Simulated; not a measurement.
Property card for InBrO

Method: DFT PBE+D3(BJ), scalar-relativistic, plane waves, PAW.

Plane waves to 420 eV, a k mesh through Γ of 8×8×4 on the computed 6-atom cell and Gaussian smearing (0.02 eV); no spin polarisation.

The structure is relaxed at this level of theory with its symmetry kept. Whether it is the stable form of this composition wasn't checked.

```xyz
6
Lattice="3.6604 0.0000 0.0000 0.0000 4.0888 0.0000 0.0000 0.0000 8.7094" Properties=species:S:1:pos:R:3 pbc="T T T"
In    1.8302    2.0444    7.7001
In    0.0000    0.0000    1.0092
Br    0.0000    2.0444    5.7362
Br    1.8302    0.0000    2.9732
O     0.0000    2.0444    0.3289
O     1.8302    0.0000    8.3805
```

```json
{
 "Space group": "Pmmn (No. 59)",
 "Volume per atom": "21.72 Å³",
 "Kohn–Sham band gap": "2.07 eV",
 "Löwdin character of the top 1 eV of the valence band": "Br 4p 60 %, O 2p 36 %",
 "Löwdin character of the lowest 1 eV of the conduction band": "In 5s 46 %, Br 4p 27 %, O 2s 12 %",
 "Bader charges (e)": "In (2 in the cell) 1.71, Br (2 in the cell) -0.49, O (2 in the cell) -1.22"
}
```

Cost: 1 run of about 2.8 core-minutes, on Intel Xeon Platinum 8259CL (Skylake/Cascade Lake) (shared hosts).